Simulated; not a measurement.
AlN with an Al vacancy — gradients around a point defect

Defect: an Al vacancy, cell charge -3, 47 atoms; a supercell of AlN (wurtzite type, P6_3mc) built from a COD entry, with the ions relaxed around the defect (PBE).

```yaml
crystal:
  lattice:
    - [9.33900, 0.00000, 0.00000]
    - [-3.11300, 5.39187, 0.00000]
    - [0.00000, 0.00000, 9.96200]
  atoms:
    - { symbol: Al, position: [0.11151, 0.33375, 0.48712] }
    - { symbol: Al, position: [0.11740, 0.83806, 0.99472] }
    - { symbol: Al, position: [0.11307, 0.83452, 0.50094] }
    - { symbol: Al, position: [0.43564, 0.32760, 0.99741] }
    - { symbol: Al, position: [0.44384, 0.33174, 0.50068] }
    - { symbol: Al, position: [0.44017, 0.83065, 0.99647] }
    - { symbol: Al, position: [0.44497, 0.83493, 0.50047] }
    - { symbol: Al, position: [0.78208, 0.33193, 0.99769] }
    - { symbol: Al, position: [0.77771, 0.33350, 0.50028] }
    - { symbol: Al, position: [0.78037, 0.83890, 0.99724] }
    - { symbol: Al, position: [0.77718, 0.83225, 0.49989] }
    - { symbol: Al, position: [0.22012, 0.16716, 0.24568] }
    - { symbol: Al, position: [0.21954, 0.16839, 0.75645] }
    - { symbol: Al, position: [0.22095, 0.66335, 0.24495] }
    - { symbol: Al, position: [0.22026, 0.66163, 0.75652] }
    - { symbol: Al, position: [0.55606, 0.16764, 0.24712] }
    - { symbol: Al, position: [0.55519, 0.16669, 0.75492] }
    - { symbol: Al, position: [0.55481, 0.66560, 0.24742] }
    - { symbol: Al, position: [0.55670, 0.66755, 0.75271] }
    - { symbol: Al, position: [0.89123, 0.16808, 0.24641] }
    - { symbol: Al, position: [0.89220, 0.16916, 0.75406] }
    - { symbol: Al, position: [0.89099, 0.66803, 0.24701] }
    - { symbol: Al, position: [0.88985, 0.66686, 0.75125] }
    - { symbol: N, position: [0.11068, 0.33305, 0.22226] }
    - { symbol: N, position: [0.11097, 0.33367, 0.68238] }
    - { symbol: N, position: [0.11112, 0.83311, 0.19014] }
    - { symbol: N, position: [0.10946, 0.83174, 0.68896] }
    - { symbol: N, position: [0.44482, 0.33330, 0.19129] }
    - { symbol: N, position: [0.44594, 0.33502, 0.68985] }
    - { symbol: N, position: [0.44648, 0.83529, 0.19065] }
    - { symbol: N, position: [0.44710, 0.83499, 0.68996] }
    - { symbol: N, position: [0.77806, 0.33452, 0.19110] }
    - { symbol: N, position: [0.77692, 0.33480, 0.68912] }
    - { symbol: N, position: [0.77689, 0.83105, 0.19083] }
    - { symbol: N, position: [0.77778, 0.83075, 0.68877] }
    - { symbol: N, position: [0.22548, 0.16286, 0.44114] }
    - { symbol: N, position: [0.22687, 0.15812, 0.93736] }
    - { symbol: N, position: [0.22642, 0.67595, 0.44086] }
    - { symbol: N, position: [0.23048, 0.68677, 0.93743] }
    - { symbol: N, position: [0.55659, 0.16829, 0.43930] }
    - { symbol: N, position: [0.55859, 0.17383, 0.94407] }
    - { symbol: N, position: [0.55474, 0.66529, 0.43946] }
    - { symbol: N, position: [0.55429, 0.66239, 0.94217] }
    - { symbol: N, position: [0.88197, 0.16112, 0.44139] }
    - { symbol: N, position: [0.86703, 0.14929, 0.93426] }
    - { symbol: N, position: [0.88953, 0.66707, 0.43892] }
    - { symbol: N, position: [0.88878, 0.66639, 0.94092] }
```

Atoms are numbered from 1 in the order listed; like atoms form one site, named after its first atom.

The vacancy sits at fractional position (0.1111, 0.3333, 0.0000).

The numbers come from a DFT calculation (PBE, plane waves and PAW, scalar-relativistic, 420 eV cutoff, Γ-centred 3×4×2 k-points, Fermi–Dirac smearing 0.01 eV, cell charge -3).

Conventions: |V_zz| ≥ |V_yy| ≥ |V_xx|, η = (V_xx − V_yy)/V_zz, C_Q = eQV_zz/h.

Moments used: Q(14N) = 20.44 mb; Q(27Al) = 146.6 mb.

The last gradient column comes from a run on the pure host: its own cell of 4 atoms at the same lattice, PBE, 12×12×7 k-points, ions relaxed with PBE. Small differences can come from the two k-meshes. Its pressure is 4 GPa.

Question: What gradients do the nuclei at and around the defect feel?

Answer: The run is not spin-polarised.

```tsv
site	atoms alike	distance (Å)	to the next image (Å)	V_zz (10²¹ V/m²)	η	C_Q (MHz)	V_zz (η) in the pure host
N37	1	1.98	4.73	-2.47	0.41	-1.22	-0.017 (0.00)
N39	1	2.01	4.72	-2.51	0.29	-1.24	-0.017 (0.00)
N45	1	2.08	6.34	-2.06	0.43	-1.02	-0.017 (0.00)
N24	1	2.21	6.61	-1.82	0.08	-0.898	-0.017 (0.00)
Al13	1	3.00	5.36	-2.82	0.34	-10.00	0.48 (0.00)
Al15	1	3.00	5.35	-2.86	0.35	-10.1	0.48 (0.00)
Al14	1	3.02	5.36	-2.88	0.74	-10.2	0.48 (0.00)
Al21	1	3.02	6.92	-2.76	0.31	-9.77	0.48 (0.00)
Al12	1	3.02	5.36	-2.85	0.73	-10.1	0.48 (0.00)
Al20	1	3.03	6.92	-2.89	0.59	-10.2	0.48 (0.00)
Al4	1	3.05	5.36	-2.95	0.54	-10.4	0.48 (0.00)
Al8	1	3.07	5.40	-2.62	0.60	-9.28	0.48 (0.00)
Al11	1	5.88	5.88	-0.54	0.34	-1.92	0.48 (0.00)
N40	1	6.46	6.46	0.21	0.99	0.105	-0.017 (0.00)
```

The nearest sites are listed, then the nearest (where missing) and the farthest of each element: 14 of 47 sites, with |V_zz| up to 2.99 on the others.

Against the pure host, among the host's own atoms, the gradient tensor moves most on Al15 at 3.00 Å, by 3.29 along its most changed direction (V_zz from 0.48 to -2.86); on N40, the farthest listed (6.46 Å), it moves by 0.22. On Al14, Al12, Al20, Al4, Al8 and Al11 the largest value lies along another axis than in the host, so the two V_zz can't be compared directly. On Al13, Al15 and Al21 the defect's part outweighs the host's, and V_zz turns sign along the same axis.

The defect repeats with the cell of 47 atoms, so it feels its images. Al11 and N40 lie about as near to a second image as to the first, so V_zz and η there (zeros too) aren't those beside a lone defect. The shape of the repeated cell lowers the symmetry of the defect's site from 3m to 1, so η and the spread among like neighbours partly reflect the cell. A uniform background compensates the cell's charge. Where η is near 1 the sign of V_zz means little.

The relaxation (6 steps) took 10 min of wall time (10 min of CPU time) and 1.3 GiB at its peak, on 1 thread of Arm Neoverse V1 (aarch64; 8 cores open to the job, memory cap 3.0 GiB, no GPU), a shared host with a load of 0.4 a core.
